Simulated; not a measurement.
A calculation with the unnamed code. Plane-wave DFT: natural occupations of the f shells on orthogonalised atomic orbitals at the end of the run, rising, by spin; atoms or cell relaxed as the task says.

```
cell
1.0
     3.7135   -3.7135    0.0000
     3.7135    3.7135    0.0000
     0.0000    0.0000    7.3304
Ho La Ni B N
1 3 4 4 4
Direct
  0.2500 0.2500 0.1770
  0.7500 0.7500 0.1770
  0.2500 0.7500 0.8230
  0.7500 0.2500 0.8230
  0.0000 0.0000 0.5000
  0.5000 0.5000 0.5000
  0.0000 0.5000 0.5000
  0.5000 0.0000 0.5000
  0.7500 0.2500 0.3619
  0.2500 0.7500 0.3619
  0.2500 0.2500 0.6381
  0.7500 0.7500 0.6381
  0.2500 0.7500 0.1645
  0.7500 0.2500 0.1645
  0.7500 0.7500 0.8355
  0.2500 0.2500 0.8355
```

Starting moments (μB): Ho 4; others 0.

cell charge: 0 e
spin: collinear
scf start: searched state
lower state search: off
functional: PBEsol
wave cutoff: 420 eV
k mesh: 4, 4, 3
k shift: 0.5, 0.5, 0 mesh steps
gaussian smearing: 0.05 eV
task: relax atoms

**Question.** How are the f shells occupied at the end?

**Answer.** 

```tsv
shell atom	shell element	shell spin	shell occupation 1 (e)	shell occupation 2 (e)	shell occupation 3 (e)	shell occupation 4 (e)	shell occupation 5 (e)	shell occupation 6 (e)	shell occupation 7 (e)
1	Ho	up	0.99	0.99	1	1	1	1	1
1	Ho	down	0.02	0.02	0.03	0.58	0.92	0.93	0.97
```

Caveats: 4f shell without a U, which puts 4f levels too near the Fermi level; occupations loosely converged; open f or d shells may hold a state above the lowest; the supercell is small; state may not be the lowest; a known weakness of the program can leave open 4f or 5f shells on a higher state.

Wall time of the runs: PBEsol single point (16 atoms), 1.7 s; PBEsol cell relaxation (2 runs, 8 atoms), 17 to 20 s each; PBEsol relaxation (16 atoms), 6.6 min. They ran on 8 threads of Arm Neoverse V2. Launch command: `dft run input.yaml --threads 8 --pin off --max-ram 14336MiB --backend cpu --events-out ev --progress --plain --runs-dir out`. Each time covers all that its run computed. The hosts were shared with other jobs. The program was a development build.
